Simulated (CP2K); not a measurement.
LaP:

```
CELL_PARAMETERS angstrom
4.26032 0.00000 0.00000
2.13016 3.68954 0.00000
2.13016 1.22985 3.47854
ATOMIC_POSITIONS crystal
La 0.00000 0.00000 0.00000
P 0.50000 0.50000 0.50000
```

```yaml
Program: CP2K 2026.2
Task: single point
Functional: PBE
Potentials_or_basis: GTH_POTENTIALS La GTH-PBE-q11; POTENTIAL_UZH P GTH-PBE-q5; TZVP-MOLOPT-SR-GTH, TZVP-MOLOPT-PBE-GTH basis
Density_cutoff: 6123 eV
k_mesh: 8 × 8 × 8
Occupations: fermi-dirac, width 0.05 eV
Spin: no spin polarisation
```

On this cell: pressure 1.3 GPa; largest force zero by symmetry; band gap on the k mesh none (metal or under the smearing width).

The same run follows on a disturbed copy (atoms moved at random, drawn with an rms of 0.05 Å):

```
La P
1.0
     4.26032    0.00000    0.00000
     2.13016    3.68954    0.00000
     2.13016    1.22985    3.47854
La P
1 1
Direct
  0.01133 0.99369 0.99740
  0.48701 0.49990 0.50433
```

Task: What changes?

Result: The energy (extrapolated to zero smearing) moves by +4.7 meV/atom; pressure 1.4 GPa; largest force 0.240 eV/Å; band gap on the k mesh none (metal or under the smearing width).

Forces in eV/Å, atoms in the order of the input:
```
La  -0.213  0.088  0.068
P    0.213 -0.088 -0.068
```

Stress tensor (GPa, compression positive):
```
 1.38  0.08  0.04
 0.08  1.42 -0.09
 0.04 -0.09  1.48
```

Caveats: the basis of atomic orbitals isn't converged, which shifts pressures, moduli and gaps.

Cost: of two timed runs behind this (PBE single point; inputs of 2 atoms), the shorter needed 96 s of wall time and the longer 2.3 min, on one thread of Arm Neoverse V1. Launch command: `OMP_NUM_THREADS=1 cp2k.psmp -i lap_scf.inp -o lap_scf.out`. The hosts were shared, so the times are rough.
